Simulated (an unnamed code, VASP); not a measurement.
## CaB2: VASP beside the unnamed code

```
Ca B
1.0
     3.54206    0.00000    0.00000
    -1.77103    3.06752    0.00000
     0.00000    0.00000    3.47877
Ca B
1 2
Direct
  0.00000 0.00000 0.00000
  0.33333 0.66667 0.50000
  0.66667 0.33333 0.50000
```

Alike in both runs: task single point; functional PBE; k mesh 15 × 15 × 12; occupations gaussian, width 0.1 eV; no spin polarisation.

```csv
,VASP,unnamed code
version,VASP 6.6.1,unnamed code
potentials or method,"VASP PAW PBE potentials, release 64 (Ca_sv, B)","scalar-relativistic, plane waves, PAW"
plane-wave cutoff (eV),520,420
valence electrons in the cell,16,16
```

```csv
,VASP,unnamed code,unnamed code less VASP
gap on the k mesh at the Fermi level (eV),none,none,-
pressure (GPa),-3.7,-4.0,-0.33
largest component of the traceless stress (GPa),24.47,24.39,-0.079
```

A gap of «none» marks a metal or a gap that the smearing closes.

Time and hardware:

- unnamed code: 11 s of wall time on 1 thread (processor not recorded), started by `dft run input.yaml --threads 1 --pin off --max-ram 1331MiB --backend cpu --events-out ev --progress --plain --runs-dir out`.

Each time is that of a single run on a host shared with other jobs, which can slow it. A time includes anything else that the run computed. The unnamed code was a development build.
